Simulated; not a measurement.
# Mg2Ge: equation of state with LDA

Crystal: Mg2Ge.

```xyz
3
Lattice="0.0000 3.1890 3.1890 3.1890 0.0000 3.1890 3.1890 3.1890 0.0000" Properties=species:S:1:pos:R:3 pbc="T T T"
Ge    0.0000    0.0000    0.0000
Mg    4.7835    4.7835    4.7835
Mg    1.5945    1.5945    1.5945
```

| Property | Result |
| --- | --- |
| Program | unnamed code |
| Task | equation of state |
| Functional | LDA |
| Potentials or basis | all-electron LAPW, scalar-relativistic |
| Basis error allowed | 0.002 eV/atom |
| k mesh | 7 × 7 × 7 |
| Occupations | fermi-dirac, width 0.05 eV |
| Spin | no spin polarisation |

```yaml
Equilibrium_volume: 20.69 Å³/atom
Bulk_modulus: 56 GPa
Pressure_derivative_of_the_bulk_modulus: 4.1
```

Energy against volume, from the lowest point:
```tsv
volume (Å³/atom)	energy (meV/atom)
20.324	1.19
20.756	0.00
21.188	1.96
21.621	6.74
22.053	14.01
22.486	23.58
22.918	35.21
```

All runs of the series together: 16 s on 2 threads of Intel(R) Xeon(R) Platinum 8375C CPU @ 2.90GHz (Ice Lake), on a shared host.

LDA usually gives volumes a few per cent too small. Zero-point motion and thermal expansion aren't in these numbers.
